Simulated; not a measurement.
## LuAsO4 — ¹⁷⁶Lu nuclear quadrupole resonance

Cell: a COD entry whose atoms were relaxed with PBE, the cell held.

Space group I4_1/amd:1 (No. 141); a = 6.9490, c = 6.2270 Å.

```
site  Wyckoff  site symmetry       x       y       z
  Lu       4a           -4m2  0.0000  0.5000  0.2500
  As       4b           -4m2  0.0000  0.0000  0.5000
   O      16h            .m.  0.0000  0.1842  0.3210
```

One atom of each set is listed; the run and its k-mesh use a cell of 12 atoms with edges of 5.82, 5.82, 5.82 Å.

The numbers come from a DFT calculation (PBE, plane waves and PAW, scalar-relativistic, 420 eV cutoff, Γ-centred 5×5×5 k-points, Fermi–Dirac smearing 0.02 eV).

¹⁷⁶Lu: I = 7, Q = 4970 mb (year-2017 value). Static lattice, zero field.

(1) The simulated lines lie at 2.92, 8.75, 14.6, 20.4, 26.2, 32.1, 37.9 MHz. What are |C_Q|, η and |V_zz| at Lu?

Results:

(1) The lines follow from diagonalising the quadrupole Hamiltonian. Here |C_Q| = 354 MHz, η = 0.00 and |V_zz| = 2.94 × 10²¹ V/m². The calculation gives V_zz positive; the lines don't show the sign. The site has 8 O at 2.24–2.37 Å.

An axis of threefold or higher order runs through Lu, so V_zz lies along it and η is zero.

At this cell the PBE pressure is 6 GPa, so with PBE the cell would grow if it were relaxed. Without spin–orbit coupling the gradients at and beside Lu can be off by some per cent, at some sites by more.

Timing: the run behind this (12 atoms in its input) took 92 s of wall time on one thread of Intel Xeon at 2.5 GHz (Skylake/Cascade Lake), with a peak memory of 0.63 GiB. Command: `dft run input.yaml --threads 1 --pin off --max-ram 3072MiB --backend cpu --events-out ev --progress --plain --runs-dir out`. The host was shared, so the time is rough. The program was a development build.
